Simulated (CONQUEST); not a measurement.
Ge under changes of volume

One of the cells (22.639 Å³/atom); the others are scaled copies at fixed shape and fractional positions:

```
Ge
1.0
     4.00068    0.00000    0.00000
     0.00000    4.00068    0.00000
     0.00000    0.00000    5.65782
Ge
4
Direct
  0.00000 0.50000 0.25000
  0.50000 0.00000 0.75000
  0.00000 0.00000 0.50000
  0.50000 0.50000 0.00000
```

| Quantity | Value |
| --- | --- |
| Program | CONQUEST 1.3 |
| Functional | PBEsol |
| Potentials or basis | PseudoDojo NC PBEsol, DZP, grid of 40 × 40 × 60 points |
| k mesh | 7 × 7 × 5 |
| Occupations | fermi-dirac, width 0.05 eV |
| Spin | no spin polarisation |

```tsv
volume (Å³/atom)	energy over the lowest point (meV/atom)	pressure (GPa)
21.281	31.70	6.4
21.733	16.15	4.4
22.186	?	?
22.639	1.33	1.2
23.092	0.00	-0.2
23.545	2.35	-1.6
23.997	8.93	-2.8
```

Question: What does the run at 22.186 Å³/atom give?

Answer: Energy over the lowest point 6.55 meV/atom; pressure 2.6 GPa.

Worked out: A Birch-Murnaghan fit of order 3 (a polynomial in V^(-2/3)) to the other rows has its minimum at 22.99 Å³/atom with B0 = V·E''(V) = 70 GPa and B' = 4.4. It gives 6.37 meV/atom at 22.186 Å³/atom, against the run's 6.55, and -dE/dV = 2.7 GPa, against 2.6.

Energies are extrapolated to zero smearing.

Caveats: the basis of atomic orbitals isn't converged, which shifts pressures, moduli and gaps; the run breaks the cell's symmetry a little (some runs).

Run times: 7 timed runs behind this (PBEsol equation of state) needed 53 to 59 s of wall time each (median 54 s), on one thread of AMD EPYC 7R13 (Zen 3). Launch command: `Conquest`. The hosts were shared, so the times are rough.
